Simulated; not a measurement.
Runs of the program on Te2Au. The structure is monoclinic, space group C2/m (No. 12). The conventional cell has a = 7.195 Å, b = 4.415 Å, c = 5.070 Å, α = 90.00°, β = 90.04°, γ = 90.00°. Around Au (site symmetry 2/m) lie 6 Te at 2.67 to 2.98 Å. Te (site symmetry m) is surrounded by 3 Au at 2.67 to 2.98 Å.

```tsv
level	U	hubbard projectors	double counting	gap on the mesh (eV)	pressure (GPa)	largest force (eV/Å)
PBEsol+U	Au d U = 4 eV	ortho-atomic (the default)	fll (the default)	none	-1.5	0.30
PBEsol+U	Au d U = 3 eV	ortho-atomic (the default)	fll (the default)	none	-1.8	0.25
PBEsol	-	-	-	none	-2.4	(a)
PBEsol+U	Au d U = 2 eV	ortho-atomic (the default)	fll (the default)	none	-2.0	0.20
PBEsol+U	Au d U = 5 eV	ortho-atomic (the default)	fll (the default)	none	-1.3	0.35
PBEsol+U	Au d U = 8 eV	ortho-atomic (the default)	fll (the default)	none	-0.5	0.51
PBEsol+U	Au d U = 1 eV	ortho-atomic (the default)	fll (the default)	none	(b)	0.16
PBEsol+U	Au d U = 6 eV	ortho-atomic (the default)	fll (the default)	none	-1.0	0.41
```

Alike in all rows: task projected density of states; potentials or basis built-in PAW; no spin polarisation; cell as given; k mesh 7 × 7 × 5; cutoff (eV) 420; smearing fermi-dirac 0.05 eV.

Question: Estimate the missing entries.

Answer: (a) 0.13; (b) -2.2.

Caveats: the PAW data sets come from PBE, with cores solved anew for the run's functional, which leaves a small shift of forces and pressure; the density of states is complete only up to the lowest level of the last band computed; U without spin polarisation on a metal has little footing (some runs); the U is typed as a test and isn't derived for this compound (some runs).

A k mesh can miss the band edges, and the runs leave out spin-orbit coupling on Au, Te.

A gap of «none» marks a metal or a gap under the smearing width.

Timing: 8 timed runs behind this (inputs of 3 atoms) needed 16 to 21 s of wall time each (median 20 s), on 2 threads of Arm Neoverse V2. Launch command: `dft run input.yaml --threads 2 --pin off --max-ram 5632MiB --backend cpu --events-out ev --progress --plain --runs-dir out`. The hosts were shared with other jobs. The program was a development build.
